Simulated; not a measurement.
A plane-wave DFT run (scalar-relativistic PAW potentials unless the input names others): input and command.

```yaml
crystal:
  lattice:
    - [-1.9788563154, 1.9788563154, 4.77101956]
    - [1.9788563154, -1.9788563154, 4.77101956]
    - [1.9788563154, 1.9788563154, -4.77101956]
  atoms:
    - { symbol: "Y", position: [0.0, 0.0, 0.0] }
    - { symbol: Fe, position: [0.75, 0.25, 0.5] }
    - { symbol: Fe, position: [0.25, 0.75, 0.5] }
    - { symbol: Si, position: [0.6344743854, 0.6344743854, 0.0] }
    - { symbol: Si, position: [0.3655256146, 0.3655256146, 0.0] }
basis:
  ecutwfc: 420
kpoints:
  mp_grid: { grid: [14, 14, 14] }
hamiltonian:
  xc: lda
scf:
  occupations: { method: tetrahedron }
output:
  forces: true
  eigenvalues: true
  stress: true
accuracy: high
```

```bash
dft run input.yaml --threads 1 --pin off --max-ram 2560MiB --backend cpu --events-out ev --progress --plain --runs-dir out
```

Abridged log:
```
Warning: output.forces, output.stress, relax.cell or npt_langevin: where a Kohn–Sham band that disperses or a degenerate level is filled in part under the method tetrahedron, the forces or the stress that this run publishes need not agree with its energy (scf.occupations.method in the input reference, under Limitations); prefer a smearing scheme for the forces or the stress
Pseudopotentials: kind: paw
Pseudopotential: Y, paw, valence charge 11, recommended cutoff 420 eV (normal)
Pseudopotential: Fe, paw, valence charge 16, recommended cutoff 420 eV (normal)
Pseudopotential: Si, paw, valence charge 4, recommended cutoff 420 eV (normal)
Functional definition: SPW92
Crystal: 5 atoms, lattice volume = 74.731 Å³
Basis set: ecut = 420 eV, 1491 PW (Γ)
Bands: 31, of which v1, the nominal top of the filled ones, is band 26 counted from 1 (25 counted from 0)
Symmetry: 16 space group operations
Space group: I4/mmm (ITA 139), of the structure as read, at distance tolerance 4.2e-5 Å
k-points: 244 of 2744
Initial density: superposition of atomic densities (neutral atoms: chi_scale 0, normalization atom), corrected by the library's trained network
Initial wavefunctions: pseudopotential atomic-orbital guess
Functional: x = slater, c = lda
SCF iter   1: F=—  HF=-13806.731246 eV  |F-HF|=—  |Δ(HF+E_count)|=         —  Δρ=7.24e-3  dr2=6.08e-2  ethr=1.77e-3  ⟨swp⟩=6.2  Hψ=31610  notcnv=0
SCF iter   2: F=—  HF=-13806.732971 eV  |F-HF|=—  |Δ(HF+E_count)|=   1.72e-3  Δρ=1.25e-2  dr2=7.77e-2  ethr=1.19e-4  ⟨swp⟩=2.2  Hψ=11864  notcnv=0  defer=227
SCF iter   3: F=—  HF=-13806.727005 eV  |F-HF|=—  |Δ(HF+E_count)|=   5.97e-3  Δρ=4.88e-3  dr2=2.94e-2  ethr=1.19e-4  ⟨swp⟩=2.1  Hψ=10856  notcnv=0  defer=227
SCF iter   4: F=—  HF=-13806.724681 eV  |F-HF|=—  |Δ(HF+E_count)|=   2.32e-3  Δρ=1.31e-3  dr2=2.34e-3  ethr=5.76e-5  ⟨swp⟩=2.0  Hψ=8247  notcnv=0  defer=227
SCF iter   5: F=—  HF=-13806.724485 eV  |F-HF|=—  |Δ(HF+E_count)|=   1.96e-4  Δρ=3.47e-4  dr2=1.68e-4  ethr=4.58e-6  ⟨swp⟩=2.0  Hψ=8248  notcnv=0  defer=227
SCF iter   6: F=—  HF=-13806.724472 eV  |F-HF|=—  |Δ(HF+E_count)|=   1.29e-5  Δρ=2.30e-4  dr2=4.83e-5  ethr=3.29e-7  ⟨swp⟩=2.1  Hψ=8979  notcnv=0  defer=227
SCF iter   7: F=—  HF=-13806.724474 eV  |F-HF|=—  |Δ(HF+E_count)|=   1.95e-6  Δρ=3.16e-5  dr2=7.88e-7  ethr=9.47e-8  ⟨swp⟩=2.0  Hψ=8545  notcnv=0  defer=227
SCF iter   8: F=—  HF=-13806.724476 eV  |F-HF|=—  |Δ(HF+E_count)|=   2.21e-6  Δρ=2.29e-5  dr2=4.13e-7  ethr=1.55e-9  ⟨swp⟩=2.3  Hψ=11307  notcnv=0  defer=227
SCF iter   9: F=-13806.724476 eV  HF=-13806.724476 eV  |F-HF|=2.79e-8  |Δ(HF+E_count)|=   5.54e-7  Δρ=6.05e-6  dr2=2.86e-8  ethr=1.96e-10  ⟨swp⟩=4.6  Hψ=28050  notcnv=0
SCF iter  10: F=—  HF=-13806.724475 eV  |F-HF|=—  |Δ(HF+E_count)|=   1.82e-7  Δρ=7.46e-7  dr2=3.77e-10  ethr=5.61e-11  ⟨swp⟩=2.2  Hψ=9890  notcnv=0  defer=226
SCF iter  11: F=-13806.724475 eV  HF=-13806.724475 eV  |F-HF|=7.28e-12  |Δ(HF+E_count)|=   5.19e-9  Δρ=1.23e-7  dr2=1.46e-11  ethr=1.00e-12  ⟨swp⟩=4.1  Hψ=24435  notcnv=0
SCF 1 converged in 11 iterations: F = -13806.724475 eV  dr2 = 1.46e-11
SCF converged after 11 iterations
Stability not checked: this state was not tested for a lower state beside it, because cold or Methfessel-Paxton smearing, or corrected tetrahedra, fill the levels in a way that the test cannot read (fill_not_monotonic; see scf.lower_state_search)
Free energy (F): -13806.724475 eV
Harris-Foulkes:  -13806.724475 eV  (|F-HF|=7.28e-12)
Internal energy: -13806.724465 eV  (E = F + TS)
E sigma→0 (E₀):  -13806.724475 eV
Entropy (-TS):   -0.000011 eV (-0.002 meV/atom)
Fermi energy:    13.161203 eV
--- Forces (eV/Å), atoms counted from 1 ---
  atom   1  Y      0.00000000     0.00000000     0.00000000
  atom   2  Fe     0.00000000     0.00000000     0.00000000
  atom   3  Fe     0.00000000     0.00000000     0.00000000
  atom   4  Si     0.00000000     0.00000000     0.40916667
  atom   5  Si     0.00000000     0.00000000    -0.40916667
--- Stress (GPa, compression-positive) ---
       -9.467099       0.000000       0.000000
        0.000000      -9.467099       0.000000
        0.000000       0.000000      -8.224752
  P = ⅓ Tr σ = -9.0530 GPa (-90.530 kbar)
```

Apart from outputs, empty bands and the relaxation, which only the reference makes, the input differs from a reference run on usual settings in accuracy: not typed → "high"; hamiltonian.xc: "pbe" → "lda"; scf.occupations.width: 0.1 → not typed; scf.occupations.method: "gaussian" → "tetrahedron". The reference, at the same geometry, ended its own course with pressure 0.00 GPa, largest force 0.001 eV/Å, no gap on the mesh. This run converged in 11 SCF iterations with a total energy on another zero, pressure -9.05 GPa, largest force 0.409 eV/Å, no gap on the mesh.

Time: 48 s on 1 thread of Arm Neoverse V1, with other jobs on the host, peak memory 0.66 GiB.